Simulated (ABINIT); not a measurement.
Input of an ABINIT 10.8.3 (patched build) run:

run.abi

```
# Pseudopotentials
pp_dirpath "./"
pseudos "Zr.upf, Se.upf, S.upf"

# Structure
acell 7.0865180069 7.0865180068 11.7821039261
rprim
     1.0000000000     0.0000000000     0.0000000000
    -0.5000000000     0.8660254038     0.0000000000
     0.0000000000     0.0000000000     1.0000000000
ntypat 3
znucl 40 34 16
natom 3
typat 1 2 3
xred
     0.0000000000     0.0000000000     0.0125095500
     0.6666666667     0.3333333333     0.7533784300
     0.3333333333     0.6666666667     0.2341120300

# Plane-wave basis
ecut 1170.089609 eV

# k points
kptopt 1
ngkpt 6 6 4
nshiftk 1
shiftk 0.0 0.0 0.0

# Exchange and correlation
ixc -116133

# Bands and occupations
nband 21
occopt 3
tsmear 0.00183747

# SCF cycle
nstep 100
tolvrs 1.0e-10

# Output
iomode 3
prtwf 0
prtden 0
prteig 0
prtebands 0
enunit 2
```

Potentials or basis: PseudoDojo NC SR PBEsol v0.4.1 standard.

The run is started by

```sh
$ abinit run.abi > log 2>&1
```

Estimate the pressure.

-2.3 GPa.

Predict the band gap on the k mesh.

0.61 eV, indirect (least direct gap 1.21 eV).

Stress tensor (GPa, compression positive):
```
-2.83  0.00  0.00
 0.00 -2.83  0.00
 0.00  0.00 -1.38
```

Caveat: this functional lacks dispersion, which binds the layers, so the pressure and a relaxed spacing across them are unreliable. A k mesh can miss the band edges.

Timing: the PBEsol single point behind this (3 atoms in its input) took 5.6 min of wall time on one thread of Intel Xeon at 2.5 GHz (Skylake/Cascade Lake). The host was shared, so the time is rough.
